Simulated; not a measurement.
This script for a conversion between chain and input file of Rb2CoF6, space group I4/mmm with the Python package of the program (0.2.0) holds a mistake.

The script, `rb2cof6.py`:
```python
'''Write the input file for Rb2CoF6 without running it.'''

import dft

structure = (
    dft.Lattice.from_parameters(5.879804, 5.879804, 8.555788, alpha=90, beta=90, gamma=90)
    .space_group(139, hermann_mauguin='I4/mmm')
    .atom('Rb', [0.0, 0.5, 0.25])
    .atom('Co', [0.0, 0.0, 0.0])
    .atom('F', [0.213853, 0.786147, 0.0])
    .atom('F', [0.0, 0.0, 0.212774])
    .primitive()
    .moments(Co=1.8)
)

model = (
    structure.calculation()
    .spin('collinear')
    .hubbard('Co', 'd', u=4.9, j=0.9)
    .functional('r2scan')
    .kpoints(4.5, 4, 4)
    .basis(600)
    .occupations(dft.OccupationsMethod.FERMI_DIRAC, width=0.05)
    .relax(cell=True, pressure=2)
)
print(model.to_yaml(atoms='all'))
```

```console
$ python rb2cof6.py
Traceback (most recent call last):
  File "rb2cof6.py", line 21, in <module>
    .kpoints(4.5, 4, 4)
     ~~~~~~~^^^^^^^^^^^
  ...
dft.errors.InputError: .kpoints: mesh[0] is a whole number (an int, never a float), got 4.5
```
(Library frames cut from the traceback.)

Find the fault and give the corrected script.

The fault: a mesh division isn't a whole number. Mended:

```diff
--- before
+++ after
@@ -20,3 +20,3 @@
     .functional('r2scan')
-    .kpoints(4.5, 4, 4)
+    .kpoints(mesh=(6, 6, 6), center='gamma')
     .basis(600)
```

After the fix:

```console
$ python rb2cof6.py
crystal:
  lattice:
    - [-2.9399019999999996, 2.9399020000000005, 4.277894]
    - [2.9399020000000005, -2.9399019999999996, 4.277894]
    - [2.9399019999999996, 2.9399019999999996, -4.277894]
  atoms:
    - { symbol: Rb, position: [0.75, 0.25, 0.5] }
    - { symbol: Rb, position: [0.25, 0.75, 0.5] }
    - { symbol: Co, position: [0.0, 0.0, 0.0] }
    - { symbol: F, position: [0.786147, 0.213853, 0.0] }
    - { symbol: F, position: [0.213853, 0.21385299999999996, 0.4277059999999999] }
    - { symbol: F, position: [0.7861470000000002, 0.786147, 0.5722940000000002] }
    - { symbol: F, position: [0.21385299999999985, 0.786147, 0.0] }
    - { symbol: F, position: [0.212774, 0.212774, 0.0] }
    - { symbol: F, position: [0.787226, 0.787226, 0.0] }
  conventional_axes:
    - [0, 1, 1]
    - [1, 0, 1]
    - [1, 1, 0]
basis:
  ecutwfc: 600.0
kpoints:
  mp_grid:
    grid: [6, 6, 6]
    shift: [0.0, 0.0, 0.0]
hamiltonian:
  xc: r2scan
  hubbard:
    - { species: Co, l: d, u: 4.9, j: 0.9 }
magnetization:
  spin_polarized: true
  per_species:
    Co: 1.8
scf:
  occupations:
    method: fermi_dirac
    width: 0.05
relax:
  cell:
    p_target: 2.0
```

The input is only written out: it wasn't run, and its settings aren't tested. The structure comes from a database and needn't be a stable phase.
